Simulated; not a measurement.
Input and command of a calculation (plane waves; scalar-relativistic PAW potentials unless the input names others):

```yaml
crystal:
  lattice:
    - [4.1080929486, 0.0, 0.0]
    - [-2.0540464743, 3.5577128546, 0.0]
    - [0.0, 0.0, 5.0349610003]
  atoms:
    - { symbol: Ni, position: [0.6666666667, 0.3333333333, 0.25] }
    - { symbol: Ni, position: [0.3333333333, 0.6666666667, 0.75] }
    - { symbol: Ni, position: [0.0, 0.0, 0.0] }
    - { symbol: Ni, position: [0.0, 0.0, 0.5] }
    - { symbol: Ge, position: [0.6666666667, 0.3333333333, 0.75] }
    - { symbol: Ge, position: [0.3333333333, 0.6666666667, 0.25] }
basis:
  ecutwfc: 420
  ecutrho_ratio: 2
kpoints:
  mp_grid: { grid: [12, 12, 8] }
hamiltonian:
  xc: pbe
scf:
  occupations: { method: gaussian, width: 0.1 }
  max_iter: 60
output:
  forces: true
  eigenvalues: true
  stress: true
```

```bash
dft run input.yaml --threads 1 --pin off --max-ram 2560MiB --backend cpu --events-out ev --progress --plain --runs-dir out
```

Abridged log:
```
Basis set: ecut = 420 eV, 1409 PW (Γ), exchange–correlation on 48×48×60 points (8 copies of the dense FFT grid, shifted against one another)
Bands: 60, of which v1, the nominal top of the filled ones, is band 50 counted from 1 (49 counted from 0)
Symmetry: 24 space group operations
k-points: 95 of 1152
SCF iter   1: F=—  HF=-31950.507792 eV  |F-HF|=—  |Δ(HF+E_count)|=         —  Δρ=1.09e-2  dr2=6.74e-2  ethr=1.77e-3  ⟨swp⟩=5.6  Hψ=17715  notcnv=0  defer=115
SCF iter   2: F=—  HF=-31950.505073 eV  |F-HF|=—  |Δ(HF+E_count)|=   2.72e-3  Δρ=4.22e-3  dr2=1.13e-2  ethr=6.74e-5  ⟨swp⟩=1.6  Hψ=7283  notcnv=0  defer=122
SCF iter   3: F=—  HF=-31950.504528 eV  |F-HF|=—  |Δ(HF+E_count)|=   5.45e-4  Δρ=9.10e-4  dr2=7.17e-4  ethr=1.13e-5  ⟨swp⟩=1.4  Hψ=5443  notcnv=0  defer=122
SCF iter   4: F=—  HF=-31950.504486 eV  |F-HF|=—  |Δ(HF+E_count)|=   4.17e-5  Δρ=2.26e-4  dr2=4.56e-5  ethr=7.17e-7  ⟨swp⟩=2.5  Hψ=8460  notcnv=0  defer=122
SCF iter   5: F=—  HF=-31950.504377 eV  |F-HF|=—  |Δ(HF+E_count)|=   1.09e-4  Δρ=1.60e-4  dr2=1.61e-5  ethr=4.56e-8  ⟨swp⟩=2.0  Hψ=8693  notcnv=0  defer=122
SCF iter   6: F=—  HF=-31950.504374 eV  |F-HF|=—  |Δ(HF+E_count)|=   2.68e-6  Δρ=4.18e-5  dr2=1.02e-6  ethr=1.61e-8  ⟨swp⟩=2.0  Hψ=7243  notcnv=0  defer=122
SCF iter   7: F=—  HF=-31950.504374 eV  |F-HF|=—  |Δ(HF+E_count)|=   4.17e-8  Δρ=1.82e-5  dr2=2.31e-7  ethr=1.02e-9  ⟨swp⟩=2.2  Hψ=7387  notcnv=0  defer=122
SCF iter   8: F=-31950.504374 eV  HF=-31950.504374 eV  |F-HF|=1.09e-8  |Δ(HF+E_count)|=   1.14e-7  Δρ=4.52e-6  dr2=6.52e-9  ethr=1.00e-10  ⟨swp⟩=9.0  Hψ=24180  notcnv=0
SCF 1 converged in 8 iterations: F = -31950.504374 eV  dr2 = 6.52e-9
SCF converged after 8 iterations
Free energy (F): -31950.504374 eV
Harris-Foulkes:  -31950.504374 eV  (|F-HF|=1.09e-8)
Internal energy: -31950.483672 eV  (E = F + TS)
E sigma→0 (E₀):  -31950.494023 eV
Entropy (-TS):   -0.020702 eV (-3.450 meV/atom)
Fermi energy:    16.853135 eV
--- Forces (eV/Å), atoms counted from 1 ---
  atom   1  Ni     0.00000000     0.00000000     0.00000000
  atom   2  Ni     0.00000000     0.00000000     0.00000000
  atom   3  Ni     0.00000000     0.00000000     0.00000000
  atom   4  Ni     0.00000000     0.00000000     0.00000000
  atom   5  Ge     0.00000000     0.00000000     0.00000000
  atom   6  Ge     0.00000000     0.00000000     0.00000000
--- Stress (GPa, compression-positive) ---
       -5.831788       0.000000       0.000000
        0.000000      -5.831788       0.000000
        0.000000       0.000000       1.416388
  P = ⅓ Tr σ = -3.4157 GPa (-34.157 kbar)
```

Find the fault.

The fault is a density cutoff too low for products of the waves, which reach up to 4 times the waves' cutoff (basis.ecutrho_ratio: not typed → 2, the first being the value of the sound run). Setting it back cures it. The log, from which this was withheld above, says: «Warning: basis.ecutrho_ratio = 2 (ecutrho = 840 eV) is below the records' recommended 1680 eV» «settings of this run that can trade accuracy for cost: basis.ecutrho_ratio < 4. Do not mix this run's numbers with those of runs without the same settings; the input reference describes each key» The run converged all the same, with an energy at zero smearing 16.65 meV/atom below the reference's, pressure -3.42 GPa, largest force 0.000 eV/Å, no gap on the mesh, so convergence alone doesn't show that an input is right. A reference run on usual settings, whose relaxation ended at this geometry, converged, and the end of its own relaxation has pressure -4.75 GPa, largest force 0.000 eV/Å, no gap on the mesh (its cell was held, or driven to that pressure on purpose).

It took 67 s on 1 thread of Arm Neoverse N1 (shared host), peak memory 0.62 GiB.